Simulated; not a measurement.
# HfB12: one candidate structure

Where does HfB12 go from the start given, structure listed in a database for this formula (Fm-3m, No. 225)?

Program: an electronic-structure code. Level of theory: DFT PBE, scalar-relativistic, plane waves, PAW. These are calculated values, not measurements.

**1. The system as given**

It takes space group Fm-3m (No. 225, cubic). The conventional cell has a = 7.370 Å, b = 7.370 Å, c = 7.370 Å, α = 90.00°, β = 90.00°, γ = 90.00°. Hf (site symmetry m-3m) has 24 B at 2.74 Å as nearest neighbours. B (site symmetry mm2) is surrounded by 5 B at 1.67 to 1.77 Å.

Coordinates:

```cif
data_structure
_symmetry_space_group_name_H-M 'P 1'
_symmetry_Int_Tables_number 1
_cell_length_a 5.2115
_cell_length_b 5.2115
_cell_length_c 5.2115
_cell_angle_alpha 60.000
_cell_angle_beta 60.000
_cell_angle_gamma 60.000
_cell_volume 100.09
loop_
_atom_site_label
_atom_site_type_symbol
_atom_site_fract_x
_atom_site_fract_y
_atom_site_fract_z
_atom_site_occupancy
Hf1 Hf 0.00000 0.00000 0.00000 1
B1 B 0.50000 0.83957 0.50000 1
B2 B 0.83957 0.50000 0.50000 1
B3 B 0.50000 0.83957 0.16043 1
B4 B 0.16043 0.50000 0.83957 1
B5 B 0.83957 0.50000 0.16043 1
B6 B 0.50000 0.50000 0.83957 1
B7 B 0.16043 0.83957 0.50000 1
B8 B 0.50000 0.16043 0.83957 1
B9 B 0.50000 0.50000 0.16043 1
B10 B 0.83957 0.16043 0.50000 1
B11 B 0.16043 0.50000 0.50000 1
B12 B 0.50000 0.16043 0.50000 1
```

**2. Quick check of gap, pressure and forces**

File input.yaml:

```yaml
crystal:
  lattice:
    - [0.0, 3.6850755331, 3.6850755331]
    - [3.6850755331, 0.0, 3.6850755331]
    - [3.6850755331, 3.6850755331, 0.0]
  atoms:
    - { symbol: Hf, position: [0.0, 0.0, 0.0] }
    - { symbol: B, position: [0.5, 0.83956958, 0.5] }
    - { symbol: B, position: [0.83956958, 0.5, 0.5] }
    - { symbol: B, position: [0.5, 0.83956958, 0.16043042] }
    - { symbol: B, position: [0.16043042, 0.5, 0.83956958] }
    - { symbol: B, position: [0.83956958, 0.5, 0.16043042] }
    - { symbol: B, position: [0.5, 0.5, 0.83956958] }
    - { symbol: B, position: [0.16043042, 0.83956958, 0.5] }
    - { symbol: B, position: [0.5, 0.16043042, 0.83956958] }
    - { symbol: B, position: [0.5, 0.5, 0.16043042] }
    - { symbol: B, position: [0.83956958, 0.16043042, 0.5] }
    - { symbol: B, position: [0.16043042, 0.5, 0.5] }
    - { symbol: B, position: [0.5, 0.16043042, 0.5] }
basis:
  ecutwfc: 420
kpoints:
  mp_grid: { grid: [4, 4, 4] }
hamiltonian:
  xc: pbe
scf:
  occupations: { method: gaussian, width: 0.1 }
  lower_state_search: "off"
output:
  forces: true
  stress: true
  eigenvalues: true
```

Launch:

```bash
dft run input.yaml --threads 1 --pin off --max-ram 2560MiB --backend cpu --events-out ev --progress --plain --runs-dir out
```

The log of the run, shortened:

```text
Warning: RAYON_NUM_THREADS=1 ignored (pool sized by the plan → 1); use --threads N
[...]
Pseudopotentials: kind: paw
Pseudopotential: Hf, paw, valence charge 26, recommended cutoff 420 eV (normal), Hf.paw
Pseudopotential: B, paw, valence charge 3, recommended cutoff 420 eV (normal), B.paw
Functional definition: PBE
[...]
Crystal: 13 atoms, lattice volume = 100.085 Å³
Basis set: ecut = 420 eV, 1917 PW (Γ), exchange–correlation on 72×72×72 points (8 copies of the dense FFT grid, shifted against one another)
Bands: 44, of which v1, the nominal top of the filled ones, is band 31 counted from 1 (30 counted from 0)
Symmetry: 48 space group operations
Space group: Fm-3m (ITA 225), of the structure as read, at distance tolerance 4.6e-5 Å
k-points: 8 of 64
[...]
SCF iter   1: F=—  HF=-17594.828806 eV  |F-HF|=—  |Δ(HF+E_count)|=         —  Δρ=3.37e-3  dr2=6.91e-3  ethr=1.77e-3  ⟨swp⟩=6.0  Hψ=1497  notcnv=0  defer=7
[...]
SCF iter   7: F=-17594.829349 eV  HF=-17594.829349 eV  |F-HF|=4.29e-9  |Δ(HF+E_count)|=   8.08e-8  Δρ=2.69e-6  dr2=1.11e-8  ethr=1.61e-10  ⟨swp⟩=7.4  Hψ=1235  notcnv=0
[...]
SCF converged after 7 iterations
Free energy (F): -17594.829349 eV
[...]
E sigma→0 (E₀):  -17594.824529 eV
Entropy (-TS):   -0.009641 eV (-0.742 meV/atom)
Fermi energy:    12.950213 eV
[...]
--- Forces (eV/Å), atoms counted from 1 ---
  atom   1  Hf     0.00000000    -0.00000000     0.00000000
  atom   2  B     -0.04990995    -0.00000000    -0.04990995
  atom   3  B      0.00000000    -0.04990995    -0.04990995
  atom   4  B     -0.00000000     0.04990995    -0.04990995
  atom   5  B     -0.04990995    -0.00000000     0.04990995
  atom   6  B      0.04990995     0.00000000    -0.04990995
  atom   7  B     -0.04990995    -0.04990995    -0.00000000
  atom   8  B     -0.04990995     0.04990995    -0.00000000
[...]
--- Stress (GPa, compression-positive) ---
        1.417842       0.000000       0.000000
        0.000000       1.417842       0.000000
        0.000000      -0.000000       1.417842
  P = ⅓ Tr σ = 1.4178 GPa (14.178 kbar)
--- Band table (eV; the first three rows and the last of 8) ---
[...]
```

It took 8.9 s on 1 thread of an x86-64 CPU, shared host; peak memory 0.38 GiB.

Read-out: pressure 1.4 GPa, largest force 0.07 eV/Å, gap on this mesh none (metal). The gap decides the next run's mesh: 10×10×10 points.

**3. Relaxing cell and atoms**

input.yaml: that of step 2 with these lines changed.

```diff
@@ -22,3 +22,3 @@
 kpoints:
-  mp_grid: { grid: [4, 4, 4] }
+  mp_grid: { grid: [10, 10, 10] }
 hamiltonian:
@@ -27,3 +27,2 @@
   occupations: { method: gaussian, width: 0.1 }
-  lower_state_search: "off"
 output:
@@ -32 +31,6 @@
   eigenvalues: true
+relax:
+  adjacent_minimum: "off"
+  f_tol: 0.01
+  max_steps: 80
+  cell: { stress_tol: 0.05 }
```

Launch:

```bash
dft run input.yaml --threads 1 --pin off --max-ram 2560MiB --backend cpu --events-out ev --progress --plain --runs-dir out
```

The log of the run:

```text
Warning: RAYON_NUM_THREADS=1 ignored (pool sized by the plan → 1); use --threads N
Engine: dft, x86_64-unknown-linux-gnu
[... 4 set-up lines as earlier in the session ...]
  parameter kappa = 0.804
  parameter beta = 0.06672455060314922
  exchange = pbe_x(kappa = kappa, mu = beta*pi^2/3)
  correlation = pbe_c(beta = beta)
Crystal: 13 atoms, lattice volume = 100.085 Å³
Basis set: ecut = 420 eV, 1917 PW (Γ), exchange–correlation on 72×72×72 points (8 copies of the dense FFT grid, shifted against one another)
Bands: 44, of which v1, the nominal top of the filled ones, is band 31 counted from 1 (30 counted from 0)
[... 2 set-up lines as earlier in the session ...]
k-points: 47 of 1000
Non-local potential: Hf, projectors of the file, l = 0: 3, l = 1: 2, l = 2: 2, l = 3: 3
Non-local potential: B, projectors of the file, l = 0: 2, l = 1: 2, l = 2: 1
PAW form: soft (Blöchl's): semilocal exchange-correlation on the pseudo side does not see the compensation charge
PAW one-centre angular grid: Hf, 590 points (default); XC on 64 Gauss nodes
PAW one-centre angular grid: B, 110 points (default); XC on 64 Gauss nodes
Initial density: superposition of atomic densities (neutral atoms: chi_scale 0, normalization atom), corrected by the library's trained network
Initial wavefunctions: pseudopotential atomic-orbital guess
Functional: x = pbe(κ = 0.804, μ = 0.2195149727645171), c = pbe(β = 0.06672455060314922)
SCF iter   1: F=—  HF=-17594.780023 eV  |F-HF|=—  |Δ(HF+E_count)|=         —  Δρ=3.20e-3  dr2=5.51e-3  ethr=1.77e-3  ⟨swp⟩=6.0  Hψ=8855  notcnv=0  defer=82
preconditioner: auto → Kerker (q_TF=auto, 2.519 Å⁻¹)  [metal: Δε(μ)=0.073 eV  Ē_g=12.436 eV  σ=0.100 eV  W_gap=0.39  n_scr=26 (ndim 8)  ℏωp=27.3 eV  f_vac=0.000  D(μ)=1.81/eV (n_scr^D=14)]
SCF iter   2: F=—  HF=-17594.781107 eV  |F-HF|=—  |Δ(HF+E_count)|=   1.08e-3  Δρ=1.90e-3  dr2=2.24e-3  ethr=8.89e-6  ⟨swp⟩=2.0  Hψ=2922  notcnv=0  defer=98
SCF iter   3: F=—  HF=-17594.781006 eV  |F-HF|=—  |Δ(HF+E_count)|=   1.01e-4  Δρ=1.44e-4  dr2=3.86e-5  ethr=3.62e-6  ⟨swp⟩=2.0  Hψ=2929  notcnv=0  defer=98
SCF iter   4: F=—  HF=-17594.781016 eV  |F-HF|=—  |Δ(HF+E_count)|=   1.01e-5  Δρ=1.33e-4  dr2=1.56e-5  ethr=6.22e-8  ⟨swp⟩=2.0  Hψ=3189  notcnv=0  defer=98
SCF iter   5: F=—  HF=-17594.781011 eV  |F-HF|=—  |Δ(HF+E_count)|=   4.35e-6  Δρ=5.54e-5  dr2=4.33e-6  ethr=2.51e-8  ⟨swp⟩=2.1  Hψ=2872  notcnv=0  defer=98
SCF iter   6: F=—  HF=-17594.781012 eV  |F-HF|=—  |Δ(HF+E_count)|=   9.63e-8  Δρ=2.40e-5  dr2=1.07e-6  ethr=6.98e-9  ⟨swp⟩=2.1  Hψ=3013  notcnv=0  defer=98
SCF iter   7: F=—  HF=-17594.781012 eV  |F-HF|=—  |Δ(HF+E_count)|=   1.11e-8  Δρ=1.07e-5  dr2=2.05e-7  ethr=1.73e-9  ⟨swp⟩=2.9  Hψ=3335  notcnv=0  defer=98
SCF iter   8: F=-17594.781012 eV  HF=-17594.781012 eV  |F-HF|=7.12e-9  |Δ(HF+E_count)|=  9.31e-10  Δρ=3.14e-6  dr2=1.97e-8  ethr=1.61e-10  ⟨swp⟩=9.7  Hψ=8981  notcnv=0
SCF 1 converged in 8 iterations: F = -17594.781012 eV  dr2 = 1.97e-8
relax step   1: F+E_penalty+E_count = -17594.78101154 eV  Δ(F+E_penalty+E_count) = +0.000e0 eV  max|allowed force component| = 3.399e-2 eV/Å  Δτ_max = 0.0000 Å  P = +1.522 GPa  Ω = 100.085 Å³  (8 SCF iters, dr2 threshold 1.00e-7 eV, accepted)
Crystal: 13 atoms, lattice volume = 100.520 Å³
Basis set: ecut = 420 eV, 1989 PW (Γ), exchange–correlation on 72×72×72 points (8 copies of the dense FFT grid, shifted against one another)
Initial density: handed on by an earlier stage of this run
Initial wavefunctions: those handed on with the density
iter 1 solved again at ethr=1.13e-6 eV; its pass at ethr=3.10e-3 eV (dr2=7.00e-4 eV) is discarded
SCF iter   1: F=—  HF=-17594.783172 eV  |F-HF|=—  |Δ(HF+E_count)|=         —  Δρ=7.41e-4  dr2=6.92e-4  ethr=1.13e-6  ⟨swp⟩=2.0  Hψ=7204  notcnv=0
preconditioner: auto → Kerker (q_TF=auto, 2.517 Å⁻¹)  [metal: Δε(μ)=0.078 eV  Ē_g=12.410 eV  σ=0.100 eV  W_gap=0.42  n_scr=26 (ndim 8)  ℏωp=27.2 eV  f_vac=0.000  D(μ)=1.80/eV (n_scr^D=14)]
SCF iter   2: F=—  HF=-17594.783046 eV  |F-HF|=—  |Δ(HF+E_count)|=   1.26e-4  Δρ=4.17e-4  dr2=2.05e-4  ethr=1.12e-6  ⟨swp⟩=1.0  Hψ=2068  notcnv=0
SCF iter   3: F=—  HF=-17594.783005 eV  |F-HF|=—  |Δ(HF+E_count)|=   4.16e-5  Δρ=9.72e-5  dr2=1.06e-5  ethr=3.31e-7  ⟨swp⟩=2.4  Hψ=3254  notcnv=0
SCF iter   4: F=—  HF=-17594.782992 eV  |F-HF|=—  |Δ(HF+E_count)|=   1.26e-5  Δρ=5.97e-5  dr2=5.70e-6  ethr=1.71e-8  ⟨swp⟩=2.4  Hψ=3634  notcnv=0
SCF iter   5: F=-17594.782993 eV  HF=-17594.782994 eV  |F-HF|=2.23e-7  |Δ(HF+E_count)|=   1.55e-6  Δρ=1.30e-5  dr2=3.06e-7  ethr=2.10e-9  ⟨swp⟩=3.9  Hψ=8939  notcnv=0
SCF 2 converged in 5 iterations: F = -17594.782993 eV  dr2 = 3.06e-7
relax step   2: F+E_penalty+E_count = -17594.78299344 eV  Δ(F+E_penalty+E_count) = -1.982e-3 eV  max|allowed force component| = 4.782e-3 eV/Å  Δτ_max = 0.0009 Å  P = +0.482 GPa  Ω = 100.520 Å³  energy of the carried Pulay correction = -1.024e-3 eV  (5 SCF iters, dr2 threshold 1.30e-6 eV, accepted)
Crystal: 13 atoms, lattice volume = 100.716 Å³
iter 1 solved again at ethr=2.13e-7 eV; its pass at ethr=3.10e-3 eV (dr2=1.32e-4 eV) is discarded
SCF iter   1: F=—  HF=-17594.782857 eV  |F-HF|=—  |Δ(HF+E_count)|=         —  Δρ=3.03e-4  dr2=1.30e-4  ethr=2.13e-7  ⟨swp⟩=2.0  Hψ=7138  notcnv=0
preconditioner: auto → Kerker (q_TF=auto, 2.516 Å⁻¹)  [metal: Δε(μ)=0.078 eV  Ē_g=12.397 eV  σ=0.100 eV  W_gap=0.42  n_scr=26 (ndim 8)  ℏωp=27.2 eV  f_vac=0.000  D(μ)=1.80/eV (n_scr^D=14)]
SCF iter   2: F=—  HF=-17594.782853 eV  |F-HF|=—  |Δ(HF+E_count)|=   4.24e-6  Δρ=1.75e-4  dr2=4.11e-5  ethr=2.10e-7  ⟨swp⟩=1.0  Hψ=2068  notcnv=0
SCF iter   3: F=—  HF=-17594.782844 eV  |F-HF|=—  |Δ(HF+E_count)|=   8.54e-6  Δρ=3.71e-5  dr2=1.99e-6  ethr=6.63e-8  ⟨swp⟩=2.9  Hψ=3446  notcnv=0
SCF iter   4: F=—  HF=-17594.782844 eV  |F-HF|=—  |Δ(HF+E_count)|=   3.87e-7  Δρ=2.65e-5  dr2=1.19e-6  ethr=9.35e-10  ⟨swp⟩=6.5  Hψ=8988  notcnv=0
SCF iter   5: F=-17594.782844 eV  HF=-17594.782844 eV  |F-HF|=1.15e-7  |Δ(HF+E_count)|=   1.01e-7  Δρ=1.06e-5  dr2=2.17e-7  ethr=9.35e-10  ⟨swp⟩=2.0  Hψ=7288  notcnv=0
SCF 3 converged in 5 iterations: F = -17594.782844 eV  dr2 = 2.17e-7
relax step   3: F+E_penalty+E_count = -17594.78284368 eV  Δ(F+E_penalty+E_count) = +1.498e-4 eV  max|allowed force component| = 2.071e-3 eV/Å  Δτ_max = 0.0002 Å  P = +0.017 GPa  Ω = 100.716 Å³  energy of the carried Pulay correction = -1.485e-3 eV  (5 SCF iters, dr2 threshold 5.80e-7 eV, accepted)
Initial wavefunctions: pseudopotential atomic-orbital guess (no wavefunctions were taken with the density)
iter 1 solved again at ethr=5.54e-8 eV; its pass at ethr=3.10e-3 eV (dr2=3.43e-5 eV) is discarded
SCF iter   1: F=—  HF=-17594.784441 eV  |F-HF|=—  |Δ(HF+E_count)|=         —  Δρ=2.61e-5  dr2=2.89e-7  ethr=5.54e-8  ⟨swp⟩=3.1  Hψ=14546  notcnv=0
SCF iter   2: F=—  HF=-17594.784464 eV  |F-HF|=—  |Δ(HF+E_count)|=   2.26e-5  Δρ=1.57e-5  dr2=1.26e-7  ethr=4.66e-10  ⟨swp⟩=2.2  Hψ=3521  notcnv=0
SCF iter   3: F=—  HF=-17594.784464 eV  |F-HF|=—  |Δ(HF+E_count)|=   8.86e-8  Δρ=9.74e-6  dr2=6.91e-8  ethr=2.03e-10  ⟨swp⟩=2.0  Hψ=2399  notcnv=0
SCF iter   4: F=—  HF=-17594.784464 eV  |F-HF|=—  |Δ(HF+E_count)|=   5.59e-8  Δρ=4.90e-6  dr2=1.79e-8  ethr=1.11e-10  ⟨swp⟩=2.1  Hψ=2522  notcnv=0
SCF iter   5: F=—  HF=-17594.784464 eV  |F-HF|=—  |Δ(HF+E_count)|=   1.99e-8  Δρ=1.14e-6  dr2=1.30e-9  ethr=2.89e-11  ⟨swp⟩=2.0  Hψ=3100  notcnv=0
SCF iter   6: F=-17594.784464 eV  HF=-17594.784464 eV  |F-HF|=2.18e-11  |Δ(HF+E_count)|=   1.18e-9  Δρ=1.44e-7  dr2=2.14e-11  ethr=1.00e-12  ⟨swp⟩=3.7  Hψ=8892  notcnv=0
SCF 4 converged in 6 iterations: F = -17594.784464 eV  dr2 = 2.14e-11
relax step   4: F+E_penalty+E_count = -17594.78446386 eV  Δ(F+E_penalty+E_count) = -1.620e-3 eV  max|allowed force component| = 1.865e-3 eV/Å  Δτ_max = 0.0000 Å  P = +0.035 GPa  Ω = 100.716 Å³  stress off target by 3.53e-2 GPa  SCF on the basis re-selected at this cell (its energy is not comparable with the rows above)  (6 SCF iters)
basis re-selected at this cell: Δ(F+E_penalty+E_count) = -1.620e-3 eV, ΔP = +0.018 GPa vs the last step (what re-selecting the basis moved, of the pressure what is left beyond the Pulay correction that the steps carried, after the strain that the cell walked since its last selection, with what the two solves' SCF thresholds leave and, on support functions, any second-order correction that the steps lacked; it is no measure of the basis error at this ecutwfc). This SCF's stress stands 3.53e-2 GPa from its target on what of the cell is left free (relax.cell.stress_tol is 5.00e-2 GPa) and its largest allowed force component is 1.86e-3 eV/Å (relax.f_tol is 1.00e-2 eV/Å): within both
SCF converged after 6 iterations
Free energy (F): -17594.784464 eV
Harris-Foulkes:  -17594.784464 eV  (|F-HF|=2.18e-11)
Internal energy: -17594.775448 eV  (E = F + TS)
E sigma→0 (E₀):  -17594.779956 eV
Entropy (-TS):   -0.009016 eV (-0.694 meV/atom)
Fermi energy:    12.921139 eV
--- Per-component energies (eV) ---
  E_band       = 48.206824
  E_kinetic    = 1017.573436
  E_local      = -6873.387570  (includes V_loc(G=0)·N_el)
  E_nonlocal   = -1106.056282
  E_hartree    = 3170.916437
  E_xc         = -689.363062
  E_vxc        = -728.996579  (∫ρ·V_xc dr)
  E_paw        = -7868.490652  (= ΣΔE_a)
  E_vpaw       = 1397.240996  (= ΣTr[D̂ρ^β])
  E_aug_tail   = -0.000036  (compensation charges beyond the density's cutoff)
  E_ewald      = -5245.967719
  E_smearing   = -0.009016  (= −TS)
  E_closure    = 0.000000  (closes the sum)
  Σ components = -17594.784464   (vs F -17594.784464, Δ=0.00e0)
--- Forces (eV/Å), atoms counted from 1 ---
  atom   1  Hf    -0.00000000     0.00000000    -0.00000000
  atom   2  B      0.00186477     0.00000000     0.00186477
  atom   3  B      0.00000000     0.00186477     0.00186477
  atom   4  B     -0.00000000    -0.00186477     0.00186477
  atom   5  B      0.00186477     0.00000000    -0.00186477
  atom   6  B     -0.00186477    -0.00000000     0.00186477
  atom   7  B      0.00186477     0.00186477     0.00000000
  atom   8  B      0.00186477    -0.00186477     0.00000000
  atom   9  B      0.00000000     0.00186477    -0.00186477
  atom  10  B     -0.00186477    -0.00186477    -0.00000000
  atom  11  B     -0.00186477     0.00186477    -0.00000000
  atom  12  B     -0.00000000    -0.00186477    -0.00186477
  atom  13  B     -0.00186477    -0.00000000    -0.00186477
  max |Σ_I F_I| component: 3.90e-17 eV/Å
--- Stress (GPa, compression-positive) ---
        0.035283       0.000000       0.000000
        0.000000       0.035283       0.000000
        0.000000       0.000000       0.035283
  P = ⅓ Tr σ = 0.0353 GPa (0.353 kbar)
--- Band table (eV; the first three rows and the last of 47) ---
  k-point 0: bands = ["-50.0290", "-18.6694", "-18.6694", "-18.6694", "-2.6947", "-0.0238", "-0.0238", "-0.0238", "-0.0119", "-0.0119", "-0.0119", "-0.0033", "2.6755", "2.6755", "2.6755", "3.9750", "3.9750", "3.9750", "4.4411", "5.3465", "5.3465", "5.4276", "7.9031", "7.9031", "7.9031", "11.0942", "11.0942", "11.0942", "11.7376", "11.7376", "15.5640", "15.5640", "15.5640", "15.9744", "16.2868", "16.2868", "16.2868", "17.0181", "17.0181", "17.9922", "17.9922", "17.9922", "18.5493", "18.5493"]
  k-point 1: bands = ["-50.0290", "-18.6698", "-18.6694", "-18.6694", "-2.6361", "-0.0242", "-0.0232", "-0.0232", "-0.0124", "-0.0124", "-0.0119", "-0.0031", "2.2366", "2.5884", "2.5884", "3.9170", "4.0914", "4.0914", "4.7945", "5.3598", "5.3598", "5.7401", "7.7731", "8.0461", "8.0461", "10.9040", "10.9040", "10.9861", "11.5815", "11.5815", "15.4028", "15.4028", "15.5433", "16.1443", "16.2977", "16.5932", "16.5932", "16.9252", "16.9252", "17.7214", "17.7214", "18.0192", "18.6464", "18.9223"]
  k-point 2: bands = ["-50.0290", "-18.6708", "-18.6696", "-18.6696", "-2.4653", "-0.0252", "-0.0217", "-0.0217", "-0.0136", "-0.0136", "-0.0119", "-0.0026", "1.4683", "2.4088", "2.4088", "3.7303", "4.3114", "4.3114", "5.4771", "5.4771", "5.4979", "6.4119", "7.5378", "8.4182", "8.4182", "10.2122", "10.2122", "10.6268", "11.4992", "11.4992", "15.0202", "15.0202", "15.4910", "15.9965", "16.4329", "16.4329", "16.9785", "16.9785", "17.0218", "17.7568", "17.7568", "18.0871", "18.8406", "19.7283"]
  k-point 46: bands = ["-50.0290", "-18.6725", "-18.6718", "-18.6710", "-1.4965", "-0.0200", "-0.0195", "-0.0188", "-0.0164", "-0.0163", "-0.0146", "-0.0001", "0.5192", "0.8684", "1.1918", "3.9889", "4.4726", "5.0483", "5.6899", "6.9436", "7.6820", "8.1684", "8.1883", "8.3681", "9.5265", "9.6068", "9.9820", "10.0494", "10.3024", "10.4079", "10.6283", "12.7010", "14.1612", "14.9340", "16.8863", "17.1554", "17.3200", "17.8584", "17.9246", "18.0635", "18.4838", "18.7197", "19.0193", "19.2425"]
--- Relaxed structure (3 steps of the walk, 3 accepted, 1 SCFs on fresh bases) ---
  F+E_penalty+E_count = -17594.78446386 eV   max|allowed force component| = 1.865e-3 eV/Å   (the final SCF, on the basis selected at the relaxed cell)
  cell:  # Å, volume = 100.7163 Å³
    - [-3.956874844295481e-34, 3.6928065656571984, 3.6928065656571984]
    - [3.6928065656571984, -2.6830318360715844e-34, 3.6928065656571984]
    - [3.6928065656571984, 3.6928065656571984, 6.369215041119483e-36]
  atoms:
    - { symbol: Hf, position: [-1.046724197208022e-20, -5.375070201878822e-21, -3.677679611811791e-21] }
    - { symbol: B, position: [0.49999999999999994, 0.8393562408776853, 0.5] }
    - { symbol: B, position: [0.8393562408776853, 0.49999999999999994, 0.5] }
    - { symbol: B, position: [0.49999999999999983, 0.8393562408776856, 0.16064375912231443] }
    - { symbol: B, position: [0.16064375912231438, 0.49999999999999983, 0.8393562408776856] }
    - { symbol: B, position: [0.8393562408776856, 0.49999999999999983, 0.16064375912231443] }
    - { symbol: B, position: [0.49999999999999994, 0.49999999999999994, 0.8393562408776853] }
    - { symbol: B, position: [0.16064375912231438, 0.8393562408776856, 0.49999999999999983] }
    - { symbol: B, position: [0.49999999999999983, 0.16064375912231438, 0.8393562408776856] }
    - { symbol: B, position: [0.49999999999999994, 0.49999999999999994, 0.16064375912231427] }
    - { symbol: B, position: [0.8393562408776856, 0.16064375912231438, 0.49999999999999983] }
    - { symbol: B, position: [0.16064375912231427, 0.49999999999999994, 0.5] }
    - { symbol: B, position: [0.49999999999999994, 0.16064375912231427, 0.5] }
```

Run time: 2.5 min. Hardware: 1 thread of an x86-64 CPU, shared host; peak memory 0.51 GiB.

Relaxation path:

```
step  E - E(step 1) (eV/cell)  largest force component (eV/Å)  pressure (GPa)  volume (Å³)
   1                   0.0000                          0.0340            1.52       100.09
   2                  -0.0020                          0.0048            0.48       100.52
   3                  -0.0018                          0.0021            0.02       100.72
   4                  -0.0035                          0.0019            0.04       100.72
```

Step 1 is the start. Step 4 repeats the geometry before it on a plane-wave basis chosen anew for that cell, so its energy need not be comparable with the rows above.

|  | before | after | change |
| --- | --- | --- | --- |
| a (Å) | 5.211 | 5.222 | +0.2 % |
| b (Å) | 5.211 | 5.222 | +0.2 % |
| c (Å) | 5.211 | 5.222 | +0.2 % |
| volume (Å³/atom) | 7.70 | 7.75 | +0.6 % |
| shortest distance (Å) | 1.672 | 1.678 | +0.3 % |
| space group (0.01 Å) | Fm-3m | Fm-3m | same |

Forces and stress were held to the start's 48 operations: a distortion of lower symmetry was not tested.

**4. Results**

Formation energies count from the elements, computed with the same settings in runs not shown here.

| quantity | value |
| --- | --- |
| cell (conventional) | a = 7.386 Å, b = 7.386 Å, c = 7.386 Å, α = 90.00°, β = 90.00°, γ = 90.00° |
| space group | Fm-3m (No. 225) |
| volume | 7.75 Å³/atom |
| gap on the mesh | none (metal) |
| formation energy from the elements | -0.188 eV/atom |

**Reading.** The space group stayed Fm-3m, and from the first guess the volume went from 7.70 to 7.75 Å³/atom. With -0.19 eV/atom it lies under the elements, which doesn't yet make it stable against other compounds of them. Spin-orbit coupling is left out for Hf.
